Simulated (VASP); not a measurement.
Runs of VASP 6.6.1 on TiNCl. The structure is orthorhombic, space group Pmmn (No. 59). Conventional cell: a = 3.258 Å, b = 3.937 Å, c = 7.803 Å, α = 90.00°, β = 90.00°, γ = 90.00°. Ti (site symmetry mm2) has 4 N at 2.01 Å as nearest neighbours. Cl (site symmetry mm2) is surrounded by 2 Ti at 2.42 Å. Around N (site symmetry mm2) lie 4 Ti at 2.01 Å. 

```csv
task,potentials or basis,cell,k mesh,cutoff (eV),smearing,gap on the mesh (eV),pressure (GPa),largest force (eV/Å)
relaxation of cell and atoms,"VASP PAW PBE potentials, release 64 (Ti_sv, Cl_h, N_h)",relaxed,6 × 5 × 3,980,fermi-dirac 0.05 eV,0.58,0.0,0.01
single point,"VASP PAW PBE potentials, release 64 (Ti_sv, Cl, N)",as given,8 × 7 × 4,520,gaussian 0.015 eV,0.60,2.6,0.48
band structure,"VASP PAW PBE potentials, release 64 (Ti_sv, Cl, N_s)",as given,8 × 7 × 4,400,fermi-dirac 0.05 eV,(b),2.4,(a)
band structure,"VASP PAW PBE potentials, release 64 (Ti_sv, Cl_h, N_h)",as given,8 × 7 × 4,900,fermi-dirac 0.05 eV,0.60,2.5,0.48
```

Alike in all rows: level PBE; no spin polarisation.

Task: Estimate the missing entries.

Result: (a) 0.46; (b) 0.61.

Caveats: an odd mesh through Γ misses points on the zone boundary, where band edges often lie (some runs); this functional lacks dispersion, which binds the layers, so the pressure and a relaxed spacing across them are unreliable (some runs); the cutoff is under 1.25 times the usual one of these potentials, so pressure, stress and relaxed cells hold a basis-set (Pulay) error (some runs).

Wall-clock times with 6 atoms in the input: PBE single point, 66 s; PBE band structure (2 runs), 3.4 to 13 min each; PBE cell relaxation, 19 min. They ran on one MPI rank of Intel Xeon 6975P-C (Granite Rapids). Launch command: `mpirun -np 1 vasp_std > vasp.out`. This isn't a like-for-like benchmark. The hosts were shared with other jobs.
